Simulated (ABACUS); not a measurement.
Crystal: NiTe2 (Melonite).

```
CELL_PARAMETERS angstrom
3.86100 0.00000 0.00000
-1.93050 3.34372 0.00000
0.00000 0.00000 5.29700
ATOMIC_POSITIONS crystal
Te 0.66667 0.33333 0.75000
Te 0.33333 0.66667 0.25000
Ni 0.00000 0.00000 0.00000
```

- Program: ABACUS 3.10.1
- Task: single point
- Functional: PBE
- Potentials or basis: PseudoDojo NC SR 0.4.1 PBE standard
- Cutoff: 1333 eV
- Density cutoff: 5333 eV
- Basis: plane waves
- k mesh: 8 × 8 × 5
- Occupations: fermi-dirac, width 0.05 eV
- Spin: collinear spin, ferromagnetic start
- Starting moments: [0.0, 0.0, 1.0] μB

On this cell: pressure 1.3 GPa; largest force 0.026 eV/Å; net moment 0.00 μB per cell; band gap on the k mesh none (metal or under the smearing width).

The same run follows on a disturbed copy (atoms moved at random, drawn with an rms of 0.05 Å):

```
Te Ni
1.0
     3.86100    0.00000    0.00000
    -1.93050    3.34372    0.00000
     0.00000    0.00000    5.29700
Te Ni
2 1
Cartesian
  1.9515 1.1317 3.9740
  -0.0415 2.2363 1.3394
  -0.0653 0.0196 -0.0265
```

Problem. What changes?

Solution. The energy (extrapolated to zero smearing) moves by +6.7 meV/atom; pressure 1.3 GPa; largest force 0.555 eV/Å; net moment 0.00 μB per cell; band gap on the k mesh none (metal or under the smearing width).

Forces in eV/Å, atoms in the order of the input:
```
Te  -0.336  0.052 -0.134
Te  -0.130  0.038 -0.154
Ni   0.466 -0.090  0.288
```

Stress tensor (GPa, compression positive):
```
 1.62 -0.45  0.64
-0.45  1.58 -0.06
 0.64 -0.06  0.62
```

Run times: of two timed runs behind this (PBE single point; inputs of 3 atoms), the shorter needed 63 s of wall time and the longer 3.4 min, on 4 MPI ranks of AMD EPYC 9R14 (Zen 4). Launch command: `OMP_NUM_THREADS=1 mpirun -np 4 abacus > log`. The hosts were shared, so the times are rough.
